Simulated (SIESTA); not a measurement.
The system is LaS.

```
La S
1.0
     0.00000    2.92700    2.92700
     2.92700    0.00000    2.92700
     2.92700    2.92700    0.00000
La S
1 1
Direct
  0.00000 0.00000 0.00000
  0.50000 0.50000 0.50000
```

```yaml
Program: SIESTA 5.4.2
Task: relaxation of cell and atoms
Functional: PBE
Potentials_or_basis: PseudoDojo 0.4 standard (PBE files)
Basis: SZ (energy shift 0.002 Ry; radii capped at 9.5 bohr)
Grid_cutoff: 800 Ry
Energy_shift: 0.002 Ry
k_mesh: 8 × 8 × 8
Occupations: fermi-dirac, width 0.05 eV
Spin: no spin polarisation
```

At the start: pressure 7.0 GPa; volume 25.08 Å³/atom.

Question: Where does the relaxation end?

Answer: Over 4 steps the energy falls by 37.5 meV/atom and the volume is 26.92 Å³/atom (+7.4 %); space group Fm-3m (No. 225, to 0.05 Å).

Step by step:
| step | energy change (eV) | largest force (eV/Å) | pressure (GPa) | volume (Å³) |
| --- | --- | --- | --- | --- |
| 1 | 0.0000 | 0.0000 | 6.95 | 50.15 |
| 2 | -0.0419 | 0.0000 | 4.47 | 51.34 |
| 3 | -0.0750 | 0.0000 | 0.25 | 53.69 |
| 4 | -0.0750 | 0.0000 | 0.00 | 53.85 |

Final structure:
```
La S
1.0
     0.00000    2.99714    2.99714
     2.99714    0.00000    2.99714
     2.99714    2.99714    0.00000
La S
1 1
Direct
  0.00000 0.00000 0.00000
  0.50000 0.50000 0.50000
```

Caveat: the basis has no polarisation orbitals; the basis of atomic orbitals isn't converged, which shifts pressures, moduli and gaps.

The PBE cell relaxation behind this (2 atoms in its input) took 73 s of wall time on one thread of Arm Neoverse V1. The host was shared with other jobs, which can slow a run.
